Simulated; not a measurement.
# ZrGeSe: straining the crystal, uniaxial strain along c

An exercise on one series of results from a longer session: the logs are not shown, and one member is left open.

Program: an electronic-structure code. Level of theory: DFT r2SCAN, scalar-relativistic, plane waves, PAW. These are calculated values, not measurements.

## Starting point

Symmetry: P4/nmm, No. 129, tetragonal system. Conventional cell: a = 3.719 Å, b = 3.719 Å, c = 8.375 Å, α = 90.00°, β = 90.00°, γ = 90.00°. Zr (site symmetry 4mm) has 5 Se at 2.80 to 3.03 Å and 4 Ge at 2.87 Å in its first shell of neighbours. Ge (site symmetry -4m2) has 4 Ge at 2.63 Å and 4 Zr at 2.87 Å in its first shell of neighbours. Se (site symmetry 4mm) is surrounded by 5 Zr at 2.80 to 3.03 Å.

As a file:

```cif
data_structure
_symmetry_space_group_name_H-M 'P 1'
_symmetry_Int_Tables_number 1
_cell_length_a 3.7186
_cell_length_b 3.7186
_cell_length_c 8.3750
_cell_angle_alpha 90.000
_cell_angle_beta 90.000
_cell_angle_gamma 90.000
_cell_volume 115.81
loop_
_atom_site_label
_atom_site_type_symbol
_atom_site_fract_x
_atom_site_fract_y
_atom_site_fract_z
_atom_site_occupancy
Zr1 Zr 0.00000 0.50000 0.26078 1
Zr2 Zr 0.50000 0.00000 0.73922 1
Ge1 Ge 0.00000 0.00000 0.00000 1
Ge2 Ge 0.50000 0.50000 0.00000 1
Se1 Se 0.00000 0.50000 0.62285 1
Se2 Se 0.50000 0.00000 0.37715 1
```

It is the result of an earlier relaxation at this level (volume 19.30 Å³/atom; gap on the mesh: none (metal)).

The unstrained cell comes from an earlier run at this level (6 atoms, E(σ→0) -27959.1918 eV, gap none (metal)).

The first run:

Contents of input.yaml:

```yaml
crystal:
  lattice:
    - [3.7324998951, 0.0, 0.0]
    - [0.0, 3.7324998951, 0.0]
    - [0.0, 0.0, 8.2493695661]
  atoms:
    - { symbol: Zr, position: [0.0, 0.5, 0.2607772331] }
    - { symbol: Zr, position: [0.5, 0.0, 0.7392227669] }
    - { symbol: Ge, position: [0.0, 0.0, 0.0] }
    - { symbol: Ge, position: [0.5, 0.5, 0.0] }
    - { symbol: Se, position: [0.0, 0.5, 0.6228517984] }
    - { symbol: Se, position: [0.5, 0.0, 0.3771482016] }
basis:
  ecutwfc: 500
kpoints:
  mp_grid: { grid: [10, 10, 4] }
hamiltonian:
  xc: r2scan
scf:
  occupations: { method: gaussian, width: 0.1 }
output:
  forces: true
  stress: true
  eigenvalues: true
relax:
  adjacent_minimum: "off"
  f_tol: 0.008
  max_steps: 40
  cell: { stress_tol: 0.015, fix: [c, angles] }
```

Launch:

```console
$ dft run input.yaml --threads 1 --pin off --max-ram 2560MiB --backend cpu --events-out ev --progress --plain --runs-dir out
```

Among the steps run: At -1.5 %; At +1.5 %; At -3.0 %; At +3.0 %.

One of the session's tables, all rows but one given; the rest of the session is left out.

Lengths are those of the vectors of the cell that was run; stresses in GPa:

| strain (%) | ΔE (meV/atom) | a (Å) | b (Å) | c (Å) |
| --- | --- | --- | --- | --- |
| -3.0 | 8.1 | 3.747 | 3.747 | 8.124 |
| -1.5 | ? | ? | ? | ? |
| +0.0 | 0.0 | 3.719 | 3.719 | 8.375 |
| +1.5 | 1.0 | 3.703 | 3.703 | 8.501 |
| +3.0 | 3.6 | 3.688 | 3.688 | 8.626 |

Q: Estimate the row for strain (%) = -1.5 from the others.

Worked estimate for «ΔE (meV/atom)». A straight line through the neighbours (-3.0, 8.1) and (0.0, 0.0) gives 8.1 + (0.0 − 8.1) × (-1.5 + 3.0) / (0.0 + 3.0) = 4.0; a parabola fitted to 3 rows on both sides gives 2.4.

The run gave: ΔE (meV/atom): 1.9; a (Å): 3.733; b (Å): 3.733; c (Å): 8.249. In «ΔE (meV/atom)» the line misses by +2.1 and the parabola by +0.5.

ΔE is over the unstrained cell. Stress in GPa, positive in compression, on the Cartesian axes of the input. 

Wall time of the runs with 6 atoms in the input: r2SCAN single point, 1.7 min; r2SCAN cell relaxation (5 runs), 3.4 to 11 min each. They ran on one thread of Arm Neoverse N1 or Arm Neoverse V2. This isn't a like-for-like benchmark. The hosts were shared, so the times are rough. The program was a development build.
